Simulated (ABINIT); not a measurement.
Write the native input for ABINIT 10.8.3 (patched build) that does the following.

| Property | Result |
| --- | --- |
| Task | single point |
| Functional | PBE |
| Potentials or basis | JTH PAW PBE v2.0 |
| Cutoff | 707 eV |
| k mesh | 9 × 9 × 9 |
| Occupations | fermi-dirac, width 0.05 eV |
| Spin | collinear spin, ferromagnetic start |
| Starting moments | [0.6, 4.0] μB |
| Fine-grid cutoff | 1306.15 eV |
| Exchange and correlation inside the PAW spheres | full angular mesh (pawxcdev 0, this build's default; the released program takes 1) |

The structure of MnRh lies in POSCAR:

```
MnRh
1.0
    3.0440000000      0.0000000000      0.0000000000
    0.0000000000      3.0440000000      0.0000000000
    0.0000000000      0.0000000000      3.0440000000
Rh Mn
1 1
Direct
    0.5000000000      0.5000000000      0.5000000000  Rh
    0.0000000000      0.0000000000      0.0000000000  Mn
```

These files were run (other wordings do the same):

run.abi

```
# Pseudopotentials
pp_dirpath "./"
pseudos "Rh.GGA_PBE-JTH.xml, Mn.GGA_PBE-JTH.xml"

# Structure
structure "poscar:POSCAR"
natom 2

# Plane-wave basis
ecut 26.0
pawecutdg 48.0

# k points
kptopt 1
ngkpt 9 9 9
nshiftk 1
shiftk 0.0 0.0 0.0

# Exchange and correlation
ixc 11

# Bands and occupations
nband 22
occopt 3
tsmear 0.00183747

# Spin
nsppol 2
spinat
     0.0000000000     0.0000000000     0.6000000000
     0.0000000000     0.0000000000     4.0000000000

# SCF cycle
nstep 100
tolvrs 1.0e-9

# Output
iomode 3
prtwf 0
prtden 0
prteig 0
prtebands 0
enunit 1
```

Potentials or basis: JTH PAW PBE v2.0.

Command:

```console
$ abinit run.abi > log 2>&1
```

It gave:

```
Pressure                                              : -1.7 GPa
Band gap on the k mesh                                : none (metal or under the smearing width)
Net moment                                            : 4.08 μB per cell
Site moments                                          : Rh +0.52; Mn +3.42 μB
Valence electrons inside the program's atomic spheres : Rh 14.87; Mn 13.13
```

Caveat: small starting moments can end in a higher magnetic state in this program.

It took 2.7 min on 1 thread of Arm Neoverse N1, on a shared host, peak memory 0.17 GiB.
